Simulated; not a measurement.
# YFe2Si2: one candidate structure, part 3 of 3

Where does YFe2Si2 go from the start given, structure listed in a database for this formula (I4/mmm, No. 139)?

DFT PBE, scalar-relativistic, plane waves, PAW.

## (4) Changed: xc lda, occupations.method tetrahedron, accuracy high, width left out

Input file input.yaml:

```yaml
crystal:
  lattice:
    - [-1.9788563154, 1.9788563154, 4.77101956]
    - [1.9788563154, -1.9788563154, 4.77101956]
    - [1.9788563154, 1.9788563154, -4.77101956]
  atoms:
    - { symbol: "Y", position: [0.0, 0.0, 0.0] }
    - { symbol: Fe, position: [0.75, 0.25, 0.5] }
    - { symbol: Fe, position: [0.25, 0.75, 0.5] }
    - { symbol: Si, position: [0.6344743854, 0.6344743854, 0.0] }
    - { symbol: Si, position: [0.3655256146, 0.3655256146, 0.0] }
basis:
  ecutwfc: 420
kpoints:
  mp_grid: { grid: [14, 14, 14] }
hamiltonian:
  xc: lda
scf:
  occupations: { method: tetrahedron }
output:
  forces: true
  eigenvalues: true
  stress: true
accuracy: high
```

Launch:

```
$ dft run input.yaml --threads 1 --pin off --max-ram 2560MiB --backend cpu --events-out ev --progress --plain --runs-dir out
```

The program printed (excerpt; [...] marks lines left out):

```text
Warning: output.forces, output.stress, relax.cell or npt_langevin: where a Kohn–Sham band that disperses or a degenerate level is filled in part under the method tetrahedron, the forces or the stress that this run publishes need not agree with its energy (scf.occupations.method in the [...]
Warning: RAYON_NUM_THREADS=1 ignored (pool sized by the plan → 1); use --threads N
[...]
Pseudopotentials: kind: paw
Pseudopotential: Y, paw, valence charge 11, recommended cutoff 420 eV (normal), Y.paw
Pseudopotential: Fe, paw, valence charge 16, recommended cutoff 420 eV (normal), Fe.paw
[...]
Entropy (-TS):   -0.000011 eV (-0.002 meV/atom)
Fermi energy:    13.161203 eV
[...]
--- Forces (eV/Å), atoms counted from 1 ---
  atom   1  Y      0.00000000     0.00000000     0.00000000
  atom   2  Fe    -0.00000000    -0.00000000     0.00000000
  atom   3  Fe     0.00000000     0.00000000     0.00000000
  atom   4  Si     0.00000000     0.00000000     0.40916667
  atom   5  Si     0.00000000     0.00000000    -0.40916667
[...]
--- Stress (GPa, compression-positive) ---
       -9.467099      -0.000000       0.000000
       -0.000000      -9.467099       0.000000
       -0.000000       0.000000      -8.224752
  P = ⅓ Tr σ = -9.0530 GPa (-90.530 kbar)
--- Band table (eV; the first three rows and the last of 244) ---
[...]
```

Wall time 48 s (1 thread of Arm Neoverse V1, shared host); peak memory 0.66 GiB.

```csv
run,ending,energy change,pressure (GPa),gap (eV),force (eV/Å),cycles,time
step 3,converged,-,0.0,0.00,0.00,-,3.5 min
variant,converged,not comparable,-9.1,0.00,0.41,11,48 s
```

A change of functional puts the total energy on another scale; the pressure goes from 0.0 to -9.1 GPa and the largest force goes from 0.00 to 0.41 eV/Å. The smearing and accuracy level changed too.

## (5) Results

This closing draws on all 3 parts. Changes of volume or cell count from the first structure of part 1.

Formation energies count from the elements, computed with the same settings in runs not shown here.

```
                          quantity                                                                      value
               cell (conventional)  a = 3.958 Å, b = 3.958 Å, c = 9.542 Å, α = 90.00°, β = 90.00°, γ = 90.00°
                       space group                                                           I4/mmm (No. 139)
                            volume                                                              14.95 Å³/atom
                   gap on the mesh                                                               none (metal)
formation energy from the elements                                                             -0.681 eV/atom
```

The space group stayed I4/mmm, and from the first guess the volume went from 14.73 to 14.95 Å³/atom. With -0.68 eV/atom it lies under the elements, which doesn't yet make it stable against other compounds of them. A spin-polarised run here lost its starting moments, which speaks against magnetism, though one start doesn't rule it out.
